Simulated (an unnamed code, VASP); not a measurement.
**One calculation of HCl, two programs**

INCAR

```
  ALGO = Fast
  EDIFF = 1E-6
  ENCUT = 520
  GGA = PE
  ISIF = 2
  ISMEAR = 0
  LASPH = True
  LCHARG = False
  LREAL = False
  LWAVE = False
  NBANDS = 11
  NELM = 100
  PREC = Accurate
  SIGMA = 0.1
```

KPOINTS

```
k-points
0
Gamma
  14 14 14
```

File POSCAR:

```
HCl
1.0
    0.0000000000      2.6639981250      2.6639981250
    2.6639981250      0.0000000000      2.6639981250
    2.6639981250      2.6639981250      0.0000000000
H Cl
1 1
Direct
    0.0000000000      0.0000000000      0.0000000000
    0.5000000000      0.5000000000      0.5000000000
```

Input for the unnamed code:

```yaml
crystal:
  lattice:
    - [0.0, 2.663998125, 2.663998125]
    - [2.663998125, 0.0, 2.663998125]
    - [2.663998125, 2.663998125, 0.0]
  atoms:
    - { symbol: H, position: [0.0, 0.0, 0.0] }
    - { symbol: Cl, position: [0.5, 0.5, 0.5] }
basis:
  ecutwfc: 420
kpoints:
  mp_grid: { grid: [14, 14, 14] }
hamiltonian:
  xc: pbe
scf:
  occupations: { method: gaussian, width: 0.1 }
output:
  forces: true
  stress: true
  eigenvalues: true
```

Alike in both runs: task single point; functional PBE; k mesh 14 × 14 × 14; occupations gaussian, width 0.1 eV; no spin polarisation.

|  | VASP | unnamed code |
| --- | --- | --- |
| version | VASP 6.6.1 | unnamed code |
| potentials or method | VASP PAW PBE potentials, release 64 (H, Cl) | scalar-relativistic, plane waves, PAW |
| plane-wave cutoff (eV) | 520 | 420 |
| valence electrons in the cell | 8 | 8 |

```csv
,VASP,unnamed code,unnamed code less VASP
gap on the k mesh at the Fermi level (eV),none,none,-
pressure (GPa),-9.2,-9.2,+0.07
```

A gap of «none» marks a metal or a gap that the smearing closes.

How long it took:

- unnamed code: 10 s of wall time on 1 thread (processor not recorded), started by `dft run input.yaml --threads 1 --pin off --max-ram 1331MiB --backend cpu --events-out ev --progress --plain --runs-dir out`.

Each time is that of a single run on a host shared with other jobs, which can slow it. A run may also have computed things that aren't shown. The unnamed code was a development build. These times show the scale of the cost.
